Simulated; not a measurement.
# ZrS (Fm-3m): electronic heat capacity and spin susceptibility from the density of states

The calculation used an electronic-structure code, DFT PBE, scalar-relativistic, plane waves, PAW.

Settings: cutoff 420 eV, Γ-centred mesh 14×14×14 on the computed 2-atom cell, Gaussian smearing of 0.10 eV; no spin polarisation.

Relaxed cell: Fm-3m, a = 5.229 Å, b = 5.229 Å, c = 5.229 Å, α = 90.00°, β = 90.00°, γ = 90.00°, 2 atoms in the primitive cell. Whether it is the stable form of this composition wasn't checked.

The density of states at the Fermi level is 1.281 states/eV in the cell of 2 atoms (1 formula unit; both spins, tetrahedra on a 21×21×21 mesh).

**Question.** What Sommerfeld coefficient and Pauli susceptibility does this give?

**Answer.** Per formula unit N(E_F) = 1.281 states/eV. γ = (π²/3) k_B² N(E_F) N_A = 2.357 mJ/(mol K²) per state/eV, so γ = 3.0 mJ/(mol K²), a mole of formula units. χ_P = μ_B² N(E_F) N_A = 3.23×10⁻⁵ emu/mol per state/eV gives 4.1×10⁻⁵ emu/mol. This is the bare band result: a measured γ of the same phase is as a rule larger by a factor 1 + λ from phonons and spin fluctuations, the spin part of χ is larger by the Stoner factor, and a measured χ also holds orbital and core terms. N(E_F) at one energy is sensitive to the mesh where the density of states has sharp peaks.

Timing: a run of the PBE single point behind this (2 atoms in its input) took 19 s of wall time on one thread of Arm Neoverse V1. Launch command: `dft run input.yaml --threads 1 --pin off --max-ram 2560MiB --backend cpu --events-out ev --progress --plain --runs-dir out`. The host was shared with other jobs. The program was a development build.
